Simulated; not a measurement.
Level of theory: DFT PBE, scalar-relativistic, plane waves, PAW. Settings: cutoff 420 eV, Γ-centred meshes spaced at most about 0.3 Å⁻¹, and about 0.25 Å⁻¹ or finer for metals (2π included), Gaussian smearing. No spin polarisation.

Each guess is relaxed in cell and atoms at zero pressure, on a coarse mesh first where it starts far from rest and then on a converged one. The steps can't lower the symmetry of the start, but it can rise. Energies are static (0 K, no zero-point motion).

Two unrelaxed guesses for BCl:

Guess 1.

```cif
data_structure
_symmetry_space_group_name_H-M 'Fm-3m'
_symmetry_Int_Tables_number 225
_cell_length_a 4.9052
_cell_length_b 4.9052
_cell_length_c 4.9052
_cell_angle_alpha 90.000
_cell_angle_beta 90.000
_cell_angle_gamma 90.000
_cell_volume 118.02
loop_
_atom_site_label
_atom_site_type_symbol
_atom_site_symmetry_multiplicity
_atom_site_Wyckoff_symbol
_atom_site_fract_x
_atom_site_fract_y
_atom_site_fract_z
_atom_site_occupancy
B1 B 4 b 0.50000 0.00000 0.00000 1
Cl1 Cl 4 a 0.00000 0.00000 0.00000 1
```

Guess 2.

```cif
data_structure
_symmetry_space_group_name_H-M 'F-43m'
_symmetry_Int_Tables_number 216
_cell_length_a 4.9052
_cell_length_b 4.9052
_cell_length_c 4.9052
_cell_angle_alpha 90.000
_cell_angle_beta 90.000
_cell_angle_gamma 90.000
_cell_volume 118.02
loop_
_atom_site_label
_atom_site_type_symbol
_atom_site_symmetry_multiplicity
_atom_site_Wyckoff_symbol
_atom_site_fract_x
_atom_site_fract_y
_atom_site_fract_z
_atom_site_occupancy
B1 B 4 a 0.00000 0.00000 0.00000 1
Cl1 Cl 4 c 0.25000 0.25000 0.25000 1
```

Question: Do they relax into the same structure? If not, which is lower?

Answer: No. Guess 1 ends lower, by 81 meV/atom. Guess 1: Fm-3m at 14.8 Å³/atom → Fm-3m (rock salt type) at 17.2 Å³/atom; Guess 2: F-43m at 14.8 Å³/atom → F-43m (zinc blende type) at 25.1 Å³/atom. Counting Cl atoms around B (those within 1.25 times the shortest such distance or 1.15 times the sum of covalent radii; the shortest distance is added where it is long for a bond), the end of guess 1 has B 6 from 2.6 Å and the end of guess 2 has B 4 from 2.5 Å. End of guess 1. Conventional cell: a = 5.160 Å. Around B lie 6 Cl at 2.58 Å; around Cl lie 6 B at 2.58 Å. End of guess 2. Conventional cell: a = 5.859 Å. B has 4 Cl at 2.54 Å; Cl is surrounded by 4 B at 2.54 Å.

Ends held by symmetry can be saddle points. Neither end is the lowest form computed: that has space group P4_2/nmc (No. 137), is reached from a cell as deposited in COD and lies 1.90 eV/atom below the better end. Even the lowest of the cells shown lies +1.50 eV/atom against the elements. Some types were kept out of the candidates beforehand, so the set may lack a known form.
